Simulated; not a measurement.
A relaxation computed with an electronic-structure code, from input to last step.

```yaml
crystal:
  lattice:
    - [3.7575762842, 2.1694376792, 2.5401401311]
    - [-3.7575762842, 2.1694376792, 2.5401401311]
    - [0.0, -4.3388753583, 2.5401401311]
  atoms:
    - { symbol: Cs, position: [0.5, 0.5, 0.5] }
    - { symbol: Br, position: [0.0, 0.0, 0.0] }
    - { symbol: F, position: [0.0770149002, 0.806996796, 0.6883305596] }
    - { symbol: F, position: [0.6883305596, 0.0770149002, 0.806996796] }
    - { symbol: F, position: [0.806996796, 0.6883305596, 0.0770149002] }
    - { symbol: F, position: [0.9229850998, 0.193003204, 0.3116694404] }
    - { symbol: F, position: [0.3116694404, 0.9229850998, 0.193003204] }
    - { symbol: F, position: [0.193003204, 0.3116694404, 0.9229850998] }
basis:
  ecutwfc: 420
kpoints:
  mp_grid: { grid: [6, 6, 6] }
hamiltonian:
  xc: lda
scf:
  occupations: { method: gaussian, width: 0.02 }
output:
  forces: true
  stress: true
  eigenvalues: true
relax:
  adjacent_minimum: "off"
  f_tol: 0.01
  max_steps: 30
  cell: { stress_tol: 0.1, fix: [volume] }
```

```bash
dft run input.yaml --threads 2 --pin off --max-ram 5120MiB --backend cpu --events-out ev --progress --plain --runs-dir out
```

Computed with DFT LDA, scalar-relativistic, plane waves, PAW.

The volume is held at 0.97 times that of the relaxed cell.

Of 5 frames 4 are shown, positions in Å and forces in eV/Å; the SCF threshold varies from step to step. Steps run on the plane waves of an earlier cell, with a Pulay correction in the pressure. The basis is chosen afresh for the last frame, the zero of the energies, and at times for earlier ones too; energy and pressure step there, also at an unchanged geometry.

```xyz
8
Lattice="3.7576 2.1694 2.5401 -3.7576 2.1694 2.5401 0.0000 -4.3389 2.5401" Properties=species:S:1:pos:R:3:forces:R:3 pbc="T T T" step=1 free_energy_over_end_meV_per_atom=2.83 pressure_GPa=2.62
Cs    0.0000    0.0000    3.8102    0.0000    0.0000    0.0000
Br    0.0000    0.0000    0.0000    0.0000    0.0000    0.0000
F    -2.7430   -1.0688    3.9940    0.2241    0.2577   -0.2399
F     2.2971   -1.8411    3.9940   -0.3352    0.0652   -0.2399
F     0.4459    2.9099    3.9940    0.1112   -0.3229   -0.2399
F     2.7430    1.0688    3.6265   -0.2241   -0.2577    0.2399
F    -2.2971    1.8411    3.6265    0.3352   -0.0652    0.2399
F    -0.4459   -2.9099    3.6265   -0.1112    0.3229    0.2399
8
Lattice="3.7582 2.1698 2.5392 -3.7582 2.1698 2.5392 0.0000 -4.3396 2.5392" Properties=species:S:1:pos:R:3:forces:R:3 pbc="T T T" step=2 free_energy_over_end_meV_per_atom=0.45 pressure_GPa=1.43
Cs    0.0000    0.0000    3.8089    0.0000    0.0000    0.0000
Br    0.0000    0.0000    0.0000    0.0000    0.0000    0.0000
F    -2.7443   -1.0559    3.9865    0.0780    0.0981   -0.0907
F     2.2866   -1.8487    3.9865   -0.1240    0.0185   -0.0907
F     0.4577    2.9046    3.9865    0.0459   -0.1166   -0.0907
F     2.7443    1.0559    3.6312   -0.0780   -0.0981    0.0907
F    -2.2866    1.8487    3.6312    0.1240   -0.0185    0.0907
F    -0.4577   -2.9046    3.6312   -0.0459    0.1166    0.0907
8
Lattice="3.7591 2.1703 2.5381 -3.7591 2.1703 2.5381 0.0000 -4.3406 2.5381" Properties=species:S:1:pos:R:3:forces:R:3 pbc="T T T" step=3 free_energy_over_end_meV_per_atom=0.00 pressure_GPa=0.70
Cs    0.0000    0.0000    3.8072    0.0000    0.0000    0.0000
Br    0.0000    0.0000    0.0000    0.0000    0.0000    0.0000
F    -2.7522   -1.0426    3.9803   -0.0007    0.0023   -0.0004
F     2.2790   -1.8621    3.9803   -0.0016   -0.0017   -0.0004
F     0.4731    2.9048    3.9803    0.0023   -0.0006   -0.0004
F     2.7522    1.0426    3.6341    0.0007   -0.0023    0.0004
F    -2.2790    1.8621    3.6341    0.0016    0.0017    0.0004
F    -0.4731   -2.9048    3.6341   -0.0023    0.0006    0.0004
8
Lattice="3.7581 2.1697 2.5394 -3.7581 2.1697 2.5394 0.0000 -4.3395 2.5394" Properties=species:S:1:pos:R:3:forces:R:3 pbc="T T T" step=5 free_energy_over_end_meV_per_atom=0.00 pressure_GPa=0.67
Cs    0.0000    0.0000    3.8091    0.0000    0.0000    0.0000
Br    0.0000    0.0000    0.0000    0.0000    0.0000    0.0000
F    -2.7535   -1.0399    3.9828   -0.0015   -0.0009    0.0010
F     2.2773   -1.8646    3.9828    0.0015   -0.0008    0.0010
F     0.4762    2.9045    3.9828   -0.0001    0.0017    0.0010
F     2.7535    1.0399    3.6354    0.0015    0.0009   -0.0010
F    -2.2773    1.8646    3.6354   -0.0015    0.0008   -0.0010
F    -0.4762   -2.9045    3.6354    0.0001   -0.0017   -0.0010
```

The run took 24 s on 2 threads of Oxide Virtual Turin-like Processor (Zen 5) (shared host), peak memory 0.52 GiB.